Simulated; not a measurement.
## Ni₂Ge (P6_3/mmc), generalised stacking fault

The calculation used an electronic-structure code, DFT PBEsol, scalar-relativistic, plane waves, PAW. Settings: plane waves to 420 eV, k-mesh 14×14×5 (Γ-centred), Gaussian smearing 0.15 eV. No spin polarisation. A magnetic state may lie lower. Energies are free energies at this smearing, counted from the undisturbed cell; pressure is positive in compression.

Reference structure (relaxed at this level; it needn't be the usual structure):

```
Ni Ge
1.0
    -3.97196    0.00000    0.00000
    -1.98598   -3.43982    0.00000
     0.00000    0.00000   10.02812
Ni Ge
8 4
Direct
  0.66667 0.66667 0.06250
  0.66667 0.66667 0.56250
  0.33333 0.33333 0.31250
  0.33333 0.33333 0.81250
  0.00000 0.00000 0.93750
  0.00000 0.00000 0.43750
  0.00000 0.00000 0.18750
  0.00000 0.00000 0.68750
  0.66667 0.66667 0.31250
  0.66667 0.66667 0.81250
  0.33333 0.33333 0.06250
  0.33333 0.33333 0.56250
```

The cut lies on the cell's a–b face, a (0 0 1) plane (indices in the standard cell, whose axes needn't be the Cartesian ones shown) of area 13.66 Å², between layers 1.25 Å apart. Vector c is tilted by f times 1·a + 1·b (length 6.880 Å) with the atoms' Cartesian places fixed: one unrelaxed fault a cell. The cell is metallic on the mesh throughout.

```csv
f,γ (mJ/m²),"shear traction, the slope of γ along the slip (GPa)"
0.0000,0,0.0
0.1667,5276,139.3
0.5000,9693,20.0
0.8333,?,?
```

(1) Give the withheld values.

Results:

(1) γ (mJ/m²) at f = 0.8333: 4883; shear traction, the slope of γ along the slip (GPa) at f = 0.8333: -152.8.

Cost: 4 runs of about 28 core-minutes in all, on Arm Neoverse V2 (shared hosts).